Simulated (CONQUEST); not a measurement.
SiP2:

```xyz
12
Lattice="5.6810 0.0000 0.0000 0.0000 5.6810 0.0000 0.0000 0.0000 5.6810" Properties=species:S:1:pos:R:3 pbc="T T T"
P     5.0588    0.6222    3.4627
P     2.2183    5.0588    5.0588
P     0.6222    2.2183    0.6222
P     3.4627    3.4627    2.2183
P     0.6222    5.0588    2.2183
P     3.4627    0.6222    0.6222
P     5.0588    3.4627    5.0588
P     2.2183    2.2183    3.4627
Si    2.8405    2.8405    0.0000
Si    0.0000    2.8405    2.8405
Si    2.8405    0.0000    2.8405
Si    0.0000    0.0000    0.0000
```

| Quantity | Value |
| --- | --- |
| Program | CONQUEST 1.3 |
| Task | single point |
| Functional | PBEsol |
| Potentials or basis | PseudoDojo NC PBEsol, DZP, grid cutoff 120 Ha |
| k mesh | 5 × 5 × 5 |
| Occupations | fermi-dirac, width 0.05 eV |
| Spin | no spin polarisation |

On this cell: pressure 3.0 GPa; largest force 0.137 eV/Å; band gap on the k mesh none (metal or under the smearing width).

The same run follows on a disturbed copy (atoms moved at random, drawn with an rms of 0.05 Å):

```xyz
12
Lattice="5.6810 0.0000 0.0000 0.0000 5.6810 0.0000 0.0000 0.0000 5.6810" Properties=species:S:1:pos:R:3 pbc="T T T"
P     4.9950    0.6274    3.4270
P     2.2208    5.0623    5.0770
P     0.6222    2.2215    0.6640
P     3.4418    3.4770    2.2505
P     0.5773    5.0663    2.2380
P     3.4713    0.6464    0.6094
P     5.0518    3.4720    5.0540
P     2.2116    2.2043    3.4303
Si    2.7821    2.8642    0.0262
Si    0.0698    2.8383    2.8576
Si    2.8373    5.6487    2.8558
Si    0.0194    5.6606    5.6313
```

**Question.** What changes?

**Answer.** The energy (extrapolated to zero smearing) moves by +12.8 meV/atom; pressure 3.4 GPa; largest force 0.931 eV/Å; band gap on the k mesh none (metal or under the smearing width).

Forces in eV/Å, atoms in the order of the input:
```
P    0.456  0.255  0.563
P   -0.035  0.067 -0.235
P   -0.299 -0.073 -0.517
P    0.557 -0.097 -0.500
P    0.502 -0.175 -0.508
P    0.043 -0.059  0.325
P   -0.048 -0.283  0.128
P    0.086 -0.176  0.798
Si   0.444 -0.136 -0.167
Si  -0.914  0.170  0.035
Si  -0.497  0.220 -0.287
Si  -0.300  0.287  0.363
```

Stress tensor (GPa, compression positive):
```
 3.78 -0.04 -0.58
-0.04  3.52  0.39
-0.58  0.39  2.79
```

Caveats: the basis of atomic orbitals isn't converged, which shifts pressures, moduli and gaps.

Of two timed runs behind this (PBEsol single point), the shorter took 1.7 min of wall time and the longer 1.8 min, on one thread of Intel Xeon Platinum 8375C (Ice Lake). Launch command: `OMP_NUM_THREADS=1 Conquest`. The hosts were shared, so the times are rough.
